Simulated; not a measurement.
# MnBr2: straining the crystal, uniaxial strain along c

The task here is to estimate one member of a computed series from the others.

The COD entry's cell or inner coordinates are ideal or old and differ from later refinements, so a difference from it is no clean test against experiment.

Computed with an electronic-structure code (DFT r2SCAN, scalar-relativistic, plane waves, PAW, unless a step's input says otherwise).

2 further runs of the same task are left out: 2 set aside as unsound or not needed.

## The system as given

Symmetry: P-3m1, No. 164, trigonal system. The conventional cell has a = 3.870 Å, b = 3.870 Å, c = 6.505 Å, α = 90.00°, β = 90.00°, γ = 120.00°. Mn (site symmetry -3m) is surrounded by 6 Br at 2.70 Å. Around Br (site symmetry 3m) lie 3 Mn at 2.70 Å.

Structure file:

```
Mn Br
1.0
     3.86967    0.00000    0.00000
    -1.93483    3.35123    0.00000
     0.00000    0.00000    6.50541
Mn Br
1 2
Direct
  0.00000 0.00000 0.00000
  0.33333 0.66667 0.23181
  0.66667 0.33333 0.76819
```

It is the result of an earlier relaxation at this level (volume 28.12 Å³/atom; gap on the mesh: 2.63 eV, site moments up to 4.5 μB).

The unstrained cell comes from an earlier run at this level (3 atoms, E(σ→0) -9493.4280 eV, gap 2.63 eV over the zone).

The first run:

input.yaml

```yaml
crystal:
  lattice:
    - [3.8793426436, 0.0, 0.0]
    - [-1.9396713218, 3.3596092793, 0.0]
    - [0.0, 0.0, 6.4403579963]
  atoms:
    - { symbol: Mn, position: [0.0, 0.0, 0.0], spin: 4.98 }
    - { symbol: Br, position: [0.3333333333, 0.6666666667, 0.2318149029] }
    - { symbol: Br, position: [0.6666666667, 0.3333333333, 0.7681850971] }
basis:
  ecutwfc: 500
kpoints:
  mp_grid: { grid: [6, 6, 4] }
hamiltonian:
  xc: r2scan
scf:
  occupations: { method: gaussian, width: 0.02 }
output:
  forces: true
  stress: true
  eigenvalues: true
  populations: true
  write_density: true
  write_potential: true
  elf: true
  volumetric_format: npy
magnetization:
  spin_polarized: true
relax:
  adjacent_minimum: "off"
  f_tol: 0.008
  max_steps: 40
  cell: { stress_tol: 0.015, fix: [c, angles] }
```

The run is started by

```
> dft run input.yaml --threads 1 --pin off --max-ram 2560MiB --backend cpu --events-out ev --progress --plain --runs-dir out
```

Among the steps run: At -1.0 %; Band edges over the zone at -1.0 %; The cell strained by +1.0 %; Seeking the band edges at +1.0 %; The cell strained by -2.0 %; The gap over the whole zone at -2.0 %; Strain +2.0 %; Seeking the band edges at +2.0 %; At -3.0 %; Band edges over the zone at -3.0 %; Strain +3.0 %; Seeking the band edges at +3.0 %.

One of the session's tables, all rows but one given; the rest of the session is left out.

Lengths are those of the vectors of the cell that was run; stresses in GPa:

| strain (%) | ΔE (meV/atom) | c (Å) |
| --- | --- | --- |
| -3.0 | 1.2 | 6.310 |
| -2.0 | ? | ? |
| -1.0 | 0.2 | 6.440 |
| +0.0 | 0.0 | 6.505 |
| +1.0 | 0.0 | 6.570 |
| +2.0 | 0.2 | 6.636 |
| +3.0 | 0.6 | 6.701 |

**Question.** Estimate the row for strain (%) = -2.0.

Worked estimate for «ΔE (meV/atom)». A straight line through the neighbours (-3.0, 1.2) and (-1.0, 0.2) gives 1.2 + (0.2 − 1.2) × (-2.0 + 3.0) / (-1.0 + 3.0) = 0.7; a parabola fitted to 3 rows on both sides gives 0.6.

**Answer.** ΔE (meV/atom): 0.6; c (Å): 6.375. In «ΔE (meV/atom)» the line misses by +0.1 and the parabola by 0.0.

ΔE is over the unstrained cell. Stress in GPa, positive in compression, on the Cartesian axes of the input.

To keep in mind: Other magnetic orders or occupations could lie lower; they were not searched in full. Layers here are held mostly by dispersion, which this level lacks, so their spacing and the stiffness across them are unreliable there. Warnings in the runs' records: stability check not made, symmetry narrowed by cell relaxation.

Cost: 15 timed runs behind this (inputs of 3 atoms) needed 20 s to 2.9 min of wall time each (median 39 s), on one thread of Arm Neoverse V2 or Intel Xeon Platinum 8259CL (Skylake/Cascade Lake). For example: r2SCAN single point, 20 s; r2SCAN cell relaxation (7 runs), 1.8 to 2.9 min each. Each time covers all that its run computed. The hosts were shared, and the program was a development build.
